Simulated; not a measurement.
# BaGaGeH: a single-point run

Wanted: a converged single-point run for BaGaGeH, and a check of what comes out. The structure is shown as the input types it.

Computed with an electronic-structure code (DFT, PBE, norm-conserving pseudopotentials, the program's default files, scalar-relativistic, unless a step's input says otherwise).

## 1. The system as given

Symmetry: P3m1, No. 156, trigonal system. Conventional cell: a = 4.378 Å, b = 4.378 Å, c = 5.270 Å, α = 90.00°, β = 90.00°, γ = 120.00°. Around Ba (site symmetry 3m) lie 3 H at 2.62 Å. Ga (site symmetry 3m) is surrounded by 1 H at 1.58 Å. Around Ge (site symmetry 3m) lie 3 Ga at 2.61 Å. H (site symmetry 3m) has 1 Ga at 1.58 Å in its first shell of neighbours.

Coordinates:

```xyz
4
Lattice="4.3780 0.0000 0.0000 -2.1890 3.7915 0.0000 0.0000 0.0000 5.2696" Properties=species:S:1:pos:R:3 pbc="T T T"
Ba    0.0000    2.5277    0.0001
Ga    0.0000    0.0000    2.9887
Ge    2.1890    1.2638    2.3521
H     0.0000    0.0000    4.5653
```

## 2. The run

Contents of input.yaml:

```yaml
crystal:
  lattice:
    - [4.3780414883, 0.0, 0.0]
    - [-2.1890207442, 3.7914951477, 0.0]
    - [0.0, 0.0, 5.269559]
  atoms:
    - { symbol: Ba, position: [0.3333333333, 0.6666666667, 2.1e-05] }
    - { symbol: Ga, position: [0.0, 0.0, 0.5671555] }
    - { symbol: Ge, position: [0.6666666667, 0.3333333333, 0.446363] }
    - { symbol: H, position: [0.0, 0.0, 0.8663605] }
kpoints:
  mp_grid: { grid: [7, 7, 5] }
scf:
  occupations: { method: fermi_dirac, width: 0.05 }
  max_iter: 50
hamiltonian:
  xc: pbe
  pseudopotentials: { kind: nc }
output:
  forces: true
  stress: true
  eigenvalues: true
  populations: true
total_charge: 10
```

Run with:

```console
$ dft run input.yaml --threads 1 --pin off --max-ram 3072MiB --backend cpu --events-out ev --progress --plain --runs-dir out
```

What happens when this is run?

The run converged and reported no error. It gives a pressure of 72 GPa and a largest force of 8.6 eV/Å, which is large; a structure far from rest gives such values too, whatever the setting.

The suspect setting: total_charge is 10. The typed charge changes the electron count, so this is no longer the system that was meant.

To check: delete total_charge (the default then holds).

Timing: of two timed runs behind this (inputs of 4 atoms), the shorter took 28 s of wall time and the longer 37 s, on one thread of Intel Xeon Platinum 8375C (Ice Lake). The hosts were shared with other jobs. The program was a development build.
